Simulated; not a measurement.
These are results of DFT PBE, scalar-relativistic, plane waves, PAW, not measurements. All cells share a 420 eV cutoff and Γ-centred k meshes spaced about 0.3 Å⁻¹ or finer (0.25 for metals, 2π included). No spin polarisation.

Temperature and zero-point effects are left out.

Compare these two cells of Li2O, each relaxed at this level.

A.

```
Li O
1.0
     0.00000    2.31301    2.31301
     2.31301    0.00000    2.31301
     2.31301    2.31301    0.00000
Li O
2 1
Direct
  0.75000 0.75000 0.75000
  0.25000 0.25000 0.25000
  0.00000 0.00000 0.00000
```

B.

```
Li O
1.0
    -1.80557    1.80557    5.04123
     1.80557   -1.80557    5.04123
     1.80557    1.80557   -5.04123
Li O
4 2
Direct
  0.30727 0.30727 0.00000
  0.05727 0.55727 0.50000
  0.44273 0.94273 0.50000
  0.69273 0.69273 0.00000
  0.50000 0.50000 0.00000
  0.25000 0.75000 0.50000
```

Question: Which would you expect to be lower, and how large is the difference?

Answer: A is lower, by 69 meV/atom. A has the anti-fluorite type, space group Fm-3m (No. 225), 8.2 Å³/atom and a gap of 4.98 eV on its mesh; B has the anti-anatase type, space group I4_1/amd (No. 141), 11.0 Å³/atom and a gap of 2.72 eV. Counting O atoms around Li (those within 1.25 times the shortest such distance or 1.15 times the sum of covalent radii), A has Li 4 and B has Li 3. The denser one is the lower, and pressure would at first widen the difference. Both come from trial cells of a structure search. A has the structure into which a cell as deposited in COD relaxes.

Kohn–Sham gaps at this level usually fall short of measured ones. With atoms moved at random, A and B came back.

Wall times, where recorded: PBE cell relaxation (3 runs, 3 to 6 atoms), 2.3 to 19 s each on one thread; PBE phonon run, 29 s on 3 threads. They ran on Arm Neoverse V2. Launch command of the longest: `dft run input.yaml --threads 3 --pin off --max-ram 7680MiB --backend cpu --events-out ev --progress --plain --runs-dir out`. The times give a sense of scale, and aren't a controlled comparison. The hosts were shared with other jobs. The program was a development build.
